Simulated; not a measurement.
# Density of states of EuTe

```cif
data_structure
_symmetry_space_group_name_H-M 'Fm-3m'
_symmetry_Int_Tables_number 225
_cell_length_a 6.5840
_cell_length_b 6.5840
_cell_length_c 6.5840
_cell_angle_alpha 90.000
_cell_angle_beta 90.000
_cell_angle_gamma 90.000
_cell_volume 285.41
loop_
_atom_site_label
_atom_site_type_symbol
_atom_site_symmetry_multiplicity
_atom_site_Wyckoff_symbol
_atom_site_fract_x
_atom_site_fract_y
_atom_site_fract_z
_atom_site_occupancy
Eu1 Eu 4 a 0.00000 0.00000 0.00000 1
Te1 Te 4 b 0.50000 0.00000 0.00000 1
```

The runs use the primitive cell with vectors (0.000, 3.292, 3.292), (3.292, 0.000, 3.292), (3.292, 3.292, 0.000) Å, to which the k mesh refers.

The cell is COD entry 9008635, as deposited and not checked against the literature; nothing was relaxed.

Where the f shell is localised, expect the real compound to differ from this run without U.

Other magnetic orders may lie lower; this is the state that the run reached.

No spin–orbit coupling, which matters for the heavy atoms here.

Theory: DFT, PBE, all-electron LAPW, scalar-relativistic.

The runs use a Γ-centred 10×10×10 k mesh, Fermi–Dirac smearing of 0.05 eV, basis error target 1 meV/atom, spin-polarised from start moments Eu1 7 μB, ending with a cell moment of 7.00 μB.

States per eV and cell, averaged over 0.4 eV, from -4.6 to 1.2 eV, with energies (bin centres) from the Fermi level; empty bins are left out. The partial columns, the largest 4 alone, are projections on Löwdin-orthogonalised atomic shells (those that the program's projection atoms carry: the occupied ones and, for some elements, an empty d or f shell; other empty shells have no column), summed over atoms of an element and both spins. Weights on diffuse s and p shells depend on that basis and aren't pure angular character.

```
E (eV)  spin-up  spin-down  Eu 4f  Te 5p  Eu 5d  Eu 6s
  -4.5     0.32       0.10   0.00   0.25   0.09   0.07
  -4.1     1.07       0.72   0.01   1.14   0.33   0.26
  -3.7     0.91       1.18   0.01   1.51   0.27   0.23
  -3.3     0.81       0.49   0.01   1.00   0.20   0.05
  -2.9     2.77       2.50   0.06   3.93   1.16   0.03
  -2.5     1.32       1.93   0.08   2.57   0.54   0.01
  -2.1     0.29       0.53   0.04   0.67   0.10   0.00
  -1.7     0.00       0.07   0.00   0.06   0.00   0.00
  -0.5    13.49       0.00  13.23   0.01   0.23   0.00
  -0.1     4.08       0.00   3.89   0.08   0.11   0.00
   0.3     0.25       0.11   0.06   0.03   0.26   0.00
   0.7     0.40       0.24   0.04   0.05   0.52   0.01
   1.1     0.66       0.38   0.04   0.07   0.83   0.04
```

Which of the resolved shells contributes most within 0.3 eV of the Fermi level?

Eu 4f, with 93 % of all states there; Eu 5d follows with 5 %.

Where is the centre of the filled Eu 4f states between -14 eV and the top of the filled states?

-0.39 eV from the Fermi level.

Time and hardware: the run behind this (2 atoms in its input) took 51 s on one thread (processor not recorded). The program was a development build.
